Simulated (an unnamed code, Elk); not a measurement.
# Ru: Fourier components of the all-electron density

```
CELL_PARAMETERS angstrom
2.70580 0.00000 0.00000
-1.35290 2.34329 0.00000
0.00000 0.00000 4.28190
ATOMIC_POSITIONS crystal
Ru 0.33333 0.66667 0.25000
Ru 0.66667 0.33333 0.75000
```

Atom numbers follow the list: Ru1, Ru2.

The cell is COD entry 9017842, as deposited and not checked against the literature; nothing was relaxed.

All numbers below come from DFT, PBE, all-electron APW+lo, Dirac cores, scalar-relativistic bands (Elk 11.2.3 with local patches).

Settings: a Γ-centred 14×14×8 k mesh, Fermi–Dirac smearing of 0.0272 eV, R·Kmax = 8 on the mean sphere radius, lmax = 10, no spin polarisation; the unnamed code's LAPW agrees with Elk's plain run of this crystal in finding no gap (where the two part, Elk's levels and gaps are left out).

|F| is in electrons for the cell listed above (2 atoms), for atoms at rest (no thermal factor, no anomalous dispersion); h k l refer to that cell's reciprocal vectors, one member of each set of equal d and |F|.

Question: Which of the first 12 sets of reflections (by falling d) are absent or weaker than 0.005 e?

Answer: 0 0 1, 0 0 3, 1 1 1.

Question: List the first reflections with d and |F|.

Answer: 
```
  h k l  count   d (Å)  sin θ/λ (1/Å)  F modulus (e)
  0 0 1      2  4.2819          0.117           0.00
  1 0 0      6  2.3433          0.213          34.09
  0 0 2      2  2.1410          0.234          65.95
1 -1 -1     12  2.0556          0.243          56.24
1 -1 -2     12  1.5806          0.316          29.05
  0 0 3      2  1.4273          0.350           0.00
 1 -2 0      6  1.3529          0.370          53.87
  1 1 1     12  1.2900          0.388           0.00
 0 1 -3     12  1.2190          0.410          44.18
 2 -2 0      6  1.1716          0.427          24.91
1 -2 -2     12  1.1437          0.437          49.23
 0 2 -1     12  1.1301          0.442          42.35
```

Question: What is F(000)?

Answer: The number of electrons in the cell, 88.

Wall time with 2 atoms in the input: unnamed code, 34 s, on one thread (processor not recorded). The unnamed code was a development build.
